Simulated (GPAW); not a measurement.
**K2Se: single point with PBEsol**

Crystal: K2Se.

```
Se K
1.0
     0.00000    3.83800    3.83800
     3.83800    0.00000    3.83800
     3.83800    3.83800    0.00000
Se K
1 2
Direct
  0.00000 0.00000 0.00000
  0.75000 0.75000 0.75000
  0.25000 0.25000 0.25000
```

```json
{
  "Program": "GPAW 26.7.0",
  "Task": "single point",
  "Functional": "PBEsol",
  "Potentials or basis": "PAW data sets generated in the run's folder for this functional",
  "Cutoff": "450 eV",
  "Basis": "pw",
  "k mesh": "5 × 5 × 5",
  "Occupations": "fermi-dirac, width 0.05 eV",
  "Spin": "no spin polarisation",
  "Maxiter": "120",
  "Convergence": "default"
}
```

| Quantity | Value |
| --- | --- |
| Pressure | -0.8 GPa |
| Band gap on the k mesh | 2.07 eV, indirect (least direct gap 2.20 eV) |

Levels at points of the mesh, in eV from the valence-band top:
```
           k point  band 10  band 11  band 12  band 13  band 14  band 15
(0.00, 0.00, 0.00)    -0.13    -0.13    -0.13     2.07     5.29     5.29
```

Run time: 12 s on 1 thread of Arm Neoverse V2, with other jobs on the host, peak memory 0.16 GiB.

Caveat: the cutoff is short for stress and forces, so pressures can be off by a GPa or more; an odd mesh through Γ misses points on the zone boundary, where band edges often lie.
